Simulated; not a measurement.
Wanted: the native input for a run.

* Task: relaxation of cell and atoms
* Functional: PBEsol
* Dispersion: D3(BJ)
* Potentials or basis: built-in PAW
* Cutoff: 420 eV (not typed: the program's choice for these potentials)
* k mesh: 6 × 6 × 5
* Occupations: fermi-dirac, width 0.05 eV
* Spin: no spin polarisation

SiO2:

```
Si O
1.0
     4.91656    0.00000    0.00000
    -2.45828    4.25786    0.00000
     0.00000    0.00000    5.43163
Si O
3 6
Cartesian
  2.3049 0.0000 3.6211
  1.3058 2.2618 0.0000
  -1.1524 1.9961 1.8105
  3.2409 0.6154 2.4561
  2.7632 2.4989 0.6455
  1.3708 1.1435 4.2666
  0.3049 1.7589 1.1650
  0.7826 3.6424 4.7861
  -1.0875 3.1144 2.9756
```

The cell comes from a database or a generator and needn't be the stable form of this composition.

These files were run (other wordings do the same):

input.yaml

```yaml
crystal:
  lattice:
    - [4.9165578074, 0.0, 0.0]
    - [-2.4582789037, 4.2578639604, 0.0]
    - [0.0, 0.0, 5.4316252501]
  atoms:
    - { symbol: Si, position: [0.46879823, 0.0, 0.6666666667] }
    - { symbol: Si, position: [0.53120177, 0.53120177, 0.0] }
    - { symbol: Si, position: [0.0, 0.46879823, 0.3333333333] }
    - { symbol: O, position: [0.73143979, 0.14453836, 0.4521804] }
    - { symbol: O, position: [0.85546164, 0.58690143, 0.1188470667] }
    - { symbol: O, position: [0.41309857, 0.26856021, 0.7855137333] }
    - { symbol: O, position: [0.26856021, 0.41309857, 0.2144862667] }
    - { symbol: O, position: [0.58690143, 0.85546164, 0.8811529333] }
    - { symbol: O, position: [0.14453836, 0.73143979, 0.5478196] }
hamiltonian:
  xc: pbesol
  pseudopotentials: { kind: paw }
  dispersion: d3bj
kpoints:
  mp_grid: { grid: [6, 6, 5] }
scf:
  occupations: { method: fermi_dirac, width: 0.05 }
output:
  forces: true
  stress: true
  eigenvalues: true
  write_density: true
  write_potential: true
  elf: true
  volumetric_format: npy
relax:
  f_tol: 0.01
  max_steps: 40
  cell: { stress_tol: 0.05 }
```

Potentials or basis: built-in PAW.

Launch:

```console
$ dft run input.yaml --threads 4 --pin off --max-ram 11264MiB --backend cpu --events-out ev --progress --plain --runs-dir out
```

Results of the run:

| Quantity | Value |
| --- | --- |
| Relaxed volume | 12.31 Å³/atom |
| Relaxed cell | a = 4.875 Å, b = 4.875 Å, c = 5.383 Å, α = 90.00°, β = 90.00°, γ = 120.00° |
| Space group after relaxing (to 0.05 Å) | P3_221 (No. 154) |
| Energy gained by relaxing | 2.3 meV/atom |
| Ionic steps | 9 |
| Pressure after relaxing | 0.0 GPa |
| Band gap on the k mesh | 5.82 eV, indirect (least direct gap 6.10 eV) |

Caveat: odd divisions of the mesh miss points on the zone boundary, where band edges often lie, so the gap on the mesh can be too wide; the plane-wave basis is chosen anew once the cell has moved, so the energies of steps on either side of that aren't comparable; the pressure holds a Pulay correction of +0.7 GPa for the finite cutoff; the PAW data sets come from PBE, with cores solved anew for the run's functional, which leaves a small shift of forces and pressure.

Wall time 28 s on 4 threads of Arm Neoverse V1, on a shared host, peak memory 0.43 GiB.
